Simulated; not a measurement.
# InTe (Fm-3m): from the first guess to the electronic structure, part 2 of 2

What volume does InTe (Fm-3m) take, and is it a metal or an insulator at this level? The pressure is brought towards zero step by step, and the electronic structure follows.

DFT PBE, scalar-relativistic, plane waves, PAW. The steps go on from the part before.

## Step 7: Bands and density of states at the final cell

File input.yaml:

```yaml
crystal:
  lattice:
    - [0.0, 3.1413913789, 3.1413913789]
    - [3.1413913789, 0.0, 3.1413913789]
    - [3.1413913789, 3.1413913789, 0.0]
  atoms:
    - { symbol: In, position: [0.0, 0.0, 0.0] }
    - { symbol: Te, position: [0.5, 0.5, 0.5] }
basis:
  ecutwfc: 420
  ecutrho_ratio: 4
kpoints:
  mp_grid: { grid: [10, 10, 10] }
  band_path:
    path:
      - [[0.0, 0.0, 0.0], [0.5, 0.0, 0.5], [0.625, 0.25, 0.625]]
      - [[0.375, 0.375, 0.75], [0.0, 0.0, 0.0], [0.5, 0.5, 0.5], [0.5, 0.25, 0.75], [0.5, 0.0, 0.5]]
    npoints: 14
hamiltonian:
  xc: pbe
scf:
  occupations: { method: gaussian, width: 0.05 }
  n_extra_bands: 11
output:
  forces: true
  stress: true
  eigenvalues: true
  populations: true
  dos: { projected: true, de: 0.02, nscf_kmesh: { grid: [15, 15, 15] } }
  bader: true
  write_density: true
  write_potential: true
  elf: true
  volumetric_format: npy
```

The run is started by

```
dft run input.yaml --threads 4 --pin off --max-ram 7168MiB --backend cpu --events-out ev --progress --plain --runs-dir out
```

The log of the run:

```text
Warning: RAYON_NUM_THREADS=4 ignored (pool sized by the plan → 4); use --threads N
scf.n_extra_bands = 11 over 15 filled bands (N_el = 29.0): the run solves 26 bands
Engine: dft, aarch64-unknown-linux-gnu
Pseudopotentials: kind: paw
Pseudopotential: In, paw, valence charge 13, recommended cutoff 420 eV (normal), In.paw
Pseudopotential: Te, paw, valence charge 16, recommended cutoff 420 eV (normal), Te.paw
Functional definition: PBE
  parameter kappa = 0.804
  parameter beta = 0.06672455060314922
  exchange = pbe_x(kappa = kappa, mu = beta*pi^2/3)
  correlation = pbe_c(beta = beta)
Crystal: 2 atoms, lattice volume = 62.001 Å³
Basis set: ecut = 420 eV, 1243 PW (Γ), exchange–correlation on 60×60×60 points (8 copies of the dense FFT grid, shifted against one another)
Bands: 26, of which v1, the nominal top of the filled ones, is band 15 counted from 1 (14 counted from 0)
Symmetry: 48 space group operations
Space group: Fm-3m (ITA 225), of the structure as read, at distance tolerance 4.0e-5 Å
k-points: 47 of 1000
Non-local potential: In, projectors of the file, l = 0: 2, l = 1: 2, l = 2: 2, l = 3: 2
Non-local potential: Te, projectors of the file, l = 0: 2, l = 1: 2, l = 2: 2, l = 3: 2
PAW form: soft (Blöchl's): semilocal exchange-correlation on the pseudo side does not see the compensation charge
PAW one-centre angular grid: In, 590 points (default); XC on 64 Gauss nodes
PAW one-centre angular grid: Te, 590 points (default); XC on 64 Gauss nodes
Initial density: superposition of atomic densities (neutral atoms: chi_scale 0, normalization atom), corrected by the library's trained network
Initial wavefunctions: pseudopotential atomic-orbital guess
Functional: x = pbe(κ = 0.804, μ = 0.2195149727645171), c = pbe(β = 0.06672455060314922)
SCF iter   1: F=—  HF=-12578.403832 eV  |F-HF|=—  |Δ(HF+E_count)|=         —  Δρ=1.13e-3  dr2=1.28e-3  ethr=1.77e-3  ⟨swp⟩=6.5  Hψ=6483  notcnv=0  defer=49
preconditioner: auto → LDOS  [insulator: Δε(μ)=0.050 eV  Ē_g=18.719 eV  σ=0.050 eV  W_gap=0.51  n_scr=14 (ndim 8)  ℏωp=20.6 eV  f_vac=0.012  D(μ)=1.05/eV (n_scr^D=8)  ε∞_Penn≈2.2  β→1.0]
SCF iter   2: F=—  HF=-12578.402641 eV  |F-HF|=—  |Δ(HF+E_count)|=   1.19e-3  Δρ=9.10e-4  dr2=3.72e-4  ethr=4.42e-6  ⟨swp⟩=2.7  Hψ=2314  notcnv=0  defer=119
SCF iter   3: F=—  HF=-12578.402512 eV  |F-HF|=—  |Δ(HF+E_count)|=   1.28e-4  Δρ=4.02e-4  dr2=9.00e-5  ethr=1.28e-6  ⟨swp⟩=2.0  Hψ=1381  notcnv=0  defer=119
SCF iter   4: F=—  HF=-12578.402478 eV  |F-HF|=—  |Δ(HF+E_count)|=   3.41e-5  Δρ=1.53e-4  dr2=1.13e-5  ethr=3.10e-7  ⟨swp⟩=2.0  Hψ=1282  notcnv=0  defer=119
SCF iter   5: F=—  HF=-12578.402472 eV  |F-HF|=—  |Δ(HF+E_count)|=   5.97e-6  Δρ=3.76e-5  dr2=7.38e-7  ethr=3.88e-8  ⟨swp⟩=2.8  Hψ=1807  notcnv=0  defer=119
SCF iter   6: F=-12578.402472 eV  HF=-12578.402472 eV  |F-HF|=9.68e-10  |Δ(HF+E_count)|=   3.79e-7  Δρ=1.98e-6  dr2=2.49e-9  ethr=3.45e-10  ⟨swp⟩=12.6  Hψ=9331  notcnv=0
SCF 1 converged in 6 iterations: F = -12578.402472 eV  dr2 = 2.49e-9
NSCF: frozen V_eff on 86 k-points
NSCF: frozen V_eff on 120 k-points
SCF converged after 6 iterations
Free energy (F): -12578.402472 eV
Harris-Foulkes:  -12578.402472 eV  (|F-HF|=9.68e-10)
Internal energy: -12578.401123 eV  (E = F + TS)
E sigma→0 (E₀):  -12578.401798 eV
Entropy (-TS):   -0.001349 eV (-0.674 meV/atom)
Fermi energy:    8.961141 eV
--- Per-component energies (eV) ---
  E_band       = -298.712868
  E_kinetic    = 421.255957
  E_local      = -2404.512782  (includes V_loc(G=0)·N_el)
  E_nonlocal   = 56.582573
  E_hartree    = 1255.895371
  E_xc         = -339.594923
  E_vxc        = -203.252852  (∫ρ·V_xc dr)
  E_paw        = -8815.549362  (= ΣΔE_a)
  E_vpaw       = -680.575398  (= ΣTr[D̂ρ^β])
  E_aug_tail   = -0.000146  (compensation charges beyond the density's cutoff)
  E_ewald      = -2752.477809
  E_smearing   = -0.001349  (= −TS)
  E_closure    = 0.000000  (closes the sum)
  Σ components = -12578.402472   (vs F -12578.402472, Δ=0.00e0)
--- Forces (eV/Å), atoms counted from 1 ---
  atom   1  In    -0.00000000     0.00000000     0.00000000
  atom   2  Te     0.00000000    -0.00000000     0.00000000
  max |Σ_I F_I| component: 3.30e-29 eV/Å
--- Stress (GPa, compression-positive) ---
        0.045008       0.000000       0.000000
       -0.000000       0.045008       0.000000
       -0.000000       0.000000       0.045008
  P = ⅓ Tr σ = 0.0450 GPa (0.450 kbar)
--- Band table (eV; the first three rows and the last of 47) ---
  k-point 0: bands = ["-27.8904", "-27.8904", "-27.8886", "-27.8886", "-27.8886", "-5.6178", "-5.6178", "-5.6005", "-5.6005", "-5.6005", "-3.2141", "6.5667", "7.4933", "7.4933", "7.4933", "14.1972", "14.1972", "14.1972", "14.6379", "14.6379", "14.6379", "16.3591", "17.0128", "17.0128", "18.5734", "27.9751"]
  k-point 1: bands = ["-27.8904", "-27.8904", "-27.8886", "-27.8886", "-27.8886", "-5.6198", "-5.6198", "-5.6004", "-5.5988", "-5.5988", "-3.1395", "5.7006", "7.5044", "7.5044", "8.2619", "13.4846", "13.5983", "13.5983", "14.7118", "14.8910", "14.8910", "17.1652", "17.7532", "17.7532", "19.1713", "26.9864"]
  k-point 2: bands = ["-27.8903", "-27.8903", "-27.8885", "-27.8884", "-27.8884", "-5.6259", "-5.6259", "-5.6003", "-5.5935", "-5.5935", "-2.9276", "4.5214", "7.5413", "7.5413", "9.1339", "12.5328", "12.6478", "12.6478", "14.8307", "15.4790", "15.4790", "18.8598", "19.2883", "19.2883", "20.5354", "24.9712"]
  k-point 46: bands = ["-27.8906", "-27.8900", "-27.8884", "-27.8879", "-27.8874", "-5.7282", "-5.6216", "-5.5993", "-5.5845", "-5.5667", "-1.6963", "3.8291", "4.6557", "5.1974", "8.8099", "12.0835", "13.6082", "15.0425", "16.3920", "17.4010", "20.4871", "21.0492", "21.2552", "21.5899", "21.7878", "23.7560"]
--- Löwdin populations: 2 sites ---
  site symbol       q [e]
     0     In     13.0596
     1     Te     15.8993
  spilling = 0.001417 (of n_electrons = 29.000000)
--- Bader charges: 2 sites ---
  site symbol  charge [e]  shift [e]
     0     In      0.5991     0.0000
     1     Te     -0.5991     0.0000
  estimated error of the sums over rays = 2.4e-4 e
```

Run time: 5.5 s. Hardware: 4 threads of Arm Neoverse V2, shared host; peak memory 0.4 GiB.

Result: volume 31.000 Å³/atom, pressure 0.05 GPa, a metal on this mesh.

Levels next to the Fermi level at the named points, in eV from the Fermi level:

```
point             filled           empty
    Γ  -1.47 -1.47 -1.47  5.24 5.24 5.24
    X  -3.89 -2.97 -2.97  3.01 6.65 6.65
    U  -4.40 -2.49 -1.31  4.07 4.66 5.71
    K  -4.40 -2.49 -1.31  4.07 4.66 5.71
    L  -6.58 -1.25 -1.25  1.24 1.94 2.10
    W  -5.20 -4.05 -4.05  0.29 2.62 5.36
```

Bands that cross the Fermi level on the path (counted from 0), with the number of crossings: 14: 6.

Counts of states by energy window, in eV from the Fermi level:

```
from  to  total  Te 5p  In 5p  In 5s
  -7  -6   0.32   0.15   0.01   0.16
  -6  -5   1.31   0.54   0.07   0.63
  -5  -4   0.54   0.24   0.10   0.16
  -4  -3   1.02   0.61   0.30   0.09
  -3  -2   1.65   1.17   0.39   0.06
  -2  -1   1.50   1.17   0.20   0.10
  -1   0   0.61   0.25   0.13   0.20
   0   1   0.97   0.41   0.18   0.32
   1   2   0.22   0.04   0.11   0.03
   2   3   1.34   0.12   0.99   0.03
   3   4   1.56   0.24   0.84   0.05
   4   5   1.76   0.34   0.85   0.04
   5   6   1.41   0.28   0.60   0.02
```

The maps below are laid out on this run's own conventional cell (a, b, c = 6.283, 6.283, 6.283 Å).

Density in a lattice plane of the grid's cell (edges 6.28 and 6.28 Å, at 0.000 of the third edge), which holds In and Te.

Ten even steps from ' ' (0.05 e/Å³) to '@' (16.36 e/Å³):
```
++--..              ::++##++::              ..--
....                  ..::..                  ..
                                                
                                                
                                                
                                                
                                                
::..                  ......                  ..
##++::              ..--++--..              ::++
@@%%--              ::++##++::              --%%
##++::              ..--++--..              ::++
::..                  ......                  ..
                                                
                                                
                                                
                                                
                                                
....                  ..::..                  ..
++--..              ::++##++::              ..--
##++::              --%%@@%%--              ::++
```
Columns run along the first of these edges and rows up along the second, over one cell in 24 and 20 even steps from the bottom left corner. Atoms in the plane (fractional): In at (0.00, 0.00), In at (0.50, 0.50), Te at (0.00, 0.50), Te at (0.50, 0.00).

ELF in the same plane.

Ten even steps from ' ' (0.00) to '@' (0.64):
```
    ::==--==##@@@@##==..  ..==##@@@@##==--==::  
::--====--==++%%@@%%##++==++##%%@@%%++==--====--
====----------**@@@@%%%%%%%%%%@@@@**----------==
====----::....--**%%@@@@@@@@@@%%**--....::----==
####**==--..  ..--==**######**==--......--==**##
@@@@@@%%**--....::----======----::....--**%%@@@@
%%%%%%@@@@**----------======----------**@@@@%%%%
==++##%%@@%%++==--====--::--====--==++%%@@%%##++
  ..==##@@@@##==--==::      ::==--==##@@@@##==..
--  ::**@@@@##==--==..      ..==--==##@@@@**::  
  ..==##@@@@##==--==::      ::==--==##@@@@##==..
==++##%%@@%%++==--====--::--====--==++%%@@%%##++
%%%%%%@@@@**----------======----------**@@@@%%%%
@@@@@@%%**--....::----======----::....--**%%@@@@
####**==--......--==**######**==--..  ..--==**##
====----::....--**%%@@@@@@@@@@%%**--....::----==
====----------**@@@@%%%%%%%%%%@@@@**----------==
::--====--==++%%@@%%##++==++##%%@@%%++==--====--
    ::==--==##@@@@##==..  ..==##@@@@##==--==::  
    ..==--==##@@@@**::  --  ::**@@@@##==--==..  
```
Columns run along the first of these edges and rows up along the second, over one cell in 24 and 20 even steps from the bottom left corner. Atoms in the plane (fractional): In at (0.00, 0.00), In at (0.50, 0.50), Te at (0.00, 0.50), Te at (0.50, 0.00).

Both are smooth fields of the valence electrons: close to the nuclei they are not physical.

Maxima of ELF outside the ion cores: 0.65 on the Te–In line, 1.3 Å from Te; 0.65 beside Te, off the lines to its neighbours, 1.3 Å from Te.

## Step 8: Results

This closing draws on all 2 parts. Changes of volume or cell count from the first structure of part 1.

```
                     quantity                                                                      value
                  space group                                                            Fm-3m (No. 225)
            conventional cell  a = 6.283 Å, b = 6.283 Å, c = 6.283 Å, α = 90.00°, β = 90.00°, γ = 90.00°
                       volume                                                             31.000 Å³/atom
                     pressure                                                                   0.05 GPa
                          gap                                                               none (metal)
    states at the Fermi level                                                        1.1 per eV per cell
                Bader charges                                                       In +0.60; Te -0.60 e
highest ELF outside the cores                                                  0.65, about 1.3 Å from Te
```

In words: From the first run shown, the volume went from 24.25 to 31.00 Å³/atom (+27.8 %) in 4 runs, where the pressure is zero within 0.05 GPa. Bands cross the Fermi level, so it is a metal at this level; the largest share of the states at the Fermi level is Te 5p (47 % of the projected weight, then In 5s with 34 %). In gives up the most charge, +0.60 e by Bader's partition. Spin polarisation wasn't allowed in this run. Spin–orbit coupling is left out, though the cell holds Te; it can open a gap where p bands cross.
